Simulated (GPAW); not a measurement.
Crystal: Ta2CN.

```
CELL_PARAMETERS angstrom
3.14677 0.00000 0.00000
0.00000 3.14677 0.00000
0.00000 0.00000 4.45770
ATOMIC_POSITIONS crystal
Ta 0.50000 0.50000 0.50000
Ta 0.00000 0.00000 0.00000
N 0.50000 0.50000 0.00000
C 0.00000 0.00000 0.50000
```

The cell comes from a database or a generator and needn't be the stable form of this composition.

- Program: GPAW 26.7.0
- Task: relaxation of cell and atoms
- Functional: PBEsol
- Dispersion: D4
- Potentials or basis: PAW data sets generated in the run's folder for this functional
- Cutoff: 800 eV
- Basis: pw
- k mesh: 6 × 6 × 5
- Occupations: fermi-dirac, width 0.05 eV
- Spin: no spin polarisation

At the start: pressure -12.4 GPa; volume 11.04 Å³/atom.

Problem. How do energy, volume and symmetry change on relaxing?

Solution. Over 5 steps the energy falls by 15.4 meV/atom and the volume is 10.63 Å³/atom (-3.7 %); space group P4/mmm (No. 123, to 0.05 Å).

Step by step:
```
step  energy change (eV)  largest force (eV/Å)  pressure (GPa)  volume (Å³)
   1              0.0000                0.0000          -12.40        44.14
   2             -0.0267                0.0000           -9.57        43.74
   3             -0.0612                0.0000            0.49        42.45
   4             -0.0614                0.0000            0.01        42.51
   5             -0.0614                0.0000           -0.01        42.51
```

Final structure:
```
Ta N C
1.0
     3.10494    0.00000    0.00000
     0.00000    3.10494    0.00000
     0.00000    0.00000    4.40980
Ta N C
2 1 1
Direct
  0.50000 0.50000 0.50000
  0.00000 0.00000 0.00000
  0.50000 0.50000 0.00000
  0.00000 0.00000 0.50000
```

Caveat: the real-space grid changes only in steps as the cell moves; pairwise dispersion overbinds metals, which lowers pressure and volume.

The PBEsol+D4 cell relaxation behind this (4 atoms in its input) took 3.5 min of wall time on one thread of Intel Xeon Platinum 8259CL (Skylake/Cascade Lake). The host was shared, so the time is rough.
